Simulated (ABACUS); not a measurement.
The system is Mo2C.

```
Mo C
1.0
     3.05605    0.00000    0.00000
    -1.52802    2.64662    0.00000
     0.00000    0.00000    4.63896
Mo C
2 1
Direct
  0.66667 0.33333 0.75023
  0.33333 0.66667 0.24977
  0.00000 0.00000 0.50000
```

The cell comes from a database or a generator and needn't be the stable form of this composition.

```yaml
Program: ABACUS 3.10.1
Task: single point
Functional: PBE
Potentials_or_basis: PseudoDojo NC SR 0.4.1 PBE standard
Cutoff: 1116 eV
Density_cutoff: 4463 eV
Basis: plane waves
k_mesh: 10 × 10 × 6
Occupations: fermi-dirac, width 0.05 eV
Spin: no spin polarisation
```

On this cell: pressure 2.4 GPa; largest force 0.083 eV/Å; band gap on the k mesh none (metal or under the smearing width).

The same run follows on a disturbed copy (atoms moved at random, drawn with an rms of 0.05 Å):

```
Mo C
1.0
     3.05605    0.00000    0.00000
    -1.52802    2.64662    0.00000
     0.00000    0.00000    4.63896
Mo C
2 1
Direct
  0.66399 0.32570 0.75906
  0.33366 0.67430 0.24606
  0.01016 0.01320 0.50049
```

What does the disturbed cell give?

The energy (extrapolated to zero smearing) moves by +11.3 meV/atom; pressure 0.4 GPa; largest force 0.918 eV/Å; band gap on the k mesh none (metal or under the smearing width).

Forces on the atoms (eV/Å):
```
Mo   0.031  0.431 -0.810
Mo   0.174  0.020  0.687
C   -0.205 -0.451  0.123
```

Stress tensor (GPa, compression positive):
```
-0.25 -0.16 -0.42
-0.16 -0.93  1.12
-0.42  1.12  2.37
```

Caveats: there are fewer bands than atomic start orbitals, so a level may be missed at k points of high symmetry.

Cost: of two timed runs behind this (PBE single point; inputs of 3 atoms), the shorter took 18 s of wall time and the longer 1.7 min, on 4 MPI ranks of Intel Xeon Platinum 8488C (Sapphire Rapids). Launch command: `OMP_NUM_THREADS=1 mpirun -np 4 abacus > log`. The hosts were shared with other jobs.
